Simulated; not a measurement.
# HfS, space group P-6m2: a single point

Run with the Python package of the program (0.2.0).

Script `scf_hfs.py`:
```python
# -*- coding: utf-8 -*-
'''Self-consistent field of HfS at the given structure.'''

from pathlib import Path
import warnings

import dft
import numpy as np


def main():
    warnings.simplefilter('ignore', dft.DeckWarning)

    system = (
        dft.Lattice.from_parameters(3.385196, 3.385196, 3.429236, alpha=90.0, beta=90.0, gamma=120.0)
        .atom('Hf', (0.0, 0.0, 0.0))
        .atom('S', (2 / 3, 1 / 3, 0.5))
    )

    # the calculation
    model = (
        system.calculation()
        .functional(dft.Functional.PBESOL)
        .basis(550)
        .kpoints(9, 9, 8)
        .occupations(dft.OccupationsMethod.FERMI_DIRAC, width=0.1)
        .band_table()
        .density()
        .potential()
        .electron_localization_function()
        .output_files(volumetric_format='npy')
    )
    history = []
    result = model.session().plan().execute(on_event=lambda event: history.append(event['data']['dr2_ev']) if event['event'] == 'scf_iter' else None)
    r = result.report
    print('density residual by iteration (eV):', ' '.join(f'{value:.1e}' for value in history[:40]))

    energy = r['free_energy_ev']
    print('HfS: {:.6f} eV = {:.6f} Ry = {:.6f} Ha'.format(energy, energy / 13.605693, energy / 27.211386))
    print('Fermi level {:.4f} eV, {} k-points, {} symmetry operations'.format(r['fermi_energy_ev'], r['n_kpoints'], r['n_symmetry_ops']))

    gap = None if 'band_edges_ev' not in r else r['band_edges_ev'][1] - r['band_edges_ev'][0]
    print('gap on the k mesh:', 'withheld (metal, or smearing too wide to tell)' if gap is None else f'{gap:.3f} eV')
    print('lowest empty less highest filled band, by band count:', round(r['gap_by_band_count_ev'], 3), 'eV')

    folder = Path(result.write_results('fields'))
    print('densities in e/A^3, potentials in eV, ELF without unit')
    for name in sorted(p.name for p in folder.glob('*.npy')):
        field = np.load(folder / name)
        print(f'{name:16s} {str(field.shape):16s} min {field.min():10.4f}  mean {field.mean():10.4f}  max {field.max():10.4f}')

    terms = r['components']
    print({name: round(terms[name], 3) for name in ('e_kinetic', 'e_hartree', 'e_xc', 'e_local', 'e_nonlocal')})


if __name__ == '__main__':
    main()
```

```console
$ python scf_hfs.py
density residual by iteration (eV): 1.3e-02 6.0e-03 1.6e-03 7.4e-05 2.4e-06 4.6e-08 6.9e-10
HfS: -16486.217222 eV = -1211.714627 Ry = -605.857314 Ha
Fermi level 18.4575 eV, 60 k-points, 12 symmetry operations
gap on the k mesh: withheld (metal, or smearing too wide to tell)
lowest empty less highest filled band, by band count: -0.01 eV
densities in e/A^3, potentials in eV, ELF without unit
elf.npy          (27, 27, 27)     min     0.0021  mean     0.4000  max     0.8728
rho.npy          (27, 27, 27)     min     0.0057  mean     0.9403  max    35.4457
v_es.npy         (27, 27, 27)     min   -24.6158  mean    10.0812  max    21.3849
v_tot.npy        (27, 27, 27)     min   -60.6177  mean    -2.0081  max    14.2760
{'e_kinetic': 534.103, 'e_hartree': 2662.761, 'e_xc': -395.602, 'e_local': -5672.676, 'e_nonlocal': -1210.638}
```

Total energies depend on the potentials; only differences at equal settings carry meaning. A total without «per atom» is that of the cell as typed. The run is spin-unpolarised. The energy terms are those on the plane-wave grid, with the one-centre PAW part apart; the terms shown are only some of the summands, so they needn't add up to F. For a metal this k-point mesh is coarse: on a finer one energies can move by several to tens of meV an atom and pressures by half a GPa or more, differences at one mesh by less. An absolute Fermi energy rests on an arbitrary zero of the periodic potential and has no direct meaning. A gap by band count of zero or less means overlapping bands, a metal. The fields are valence quantities on the plane-wave grid; their values near the nuclei depend on the potentials. This cell is a computed structure, which may not be the phase found in nature. Gaps and levels are Kohn-Sham values on a finite set of k-points, without spin-orbit coupling. Finished in 8.6 s on 1 thread of Arm Neoverse V1, with other jobs on the host, peak memory 0.43 GiB.

(A comment or docstring line of the script was reworded after the run, the code is as it ran; lines on the test bed's own set-up are left out of the output.)
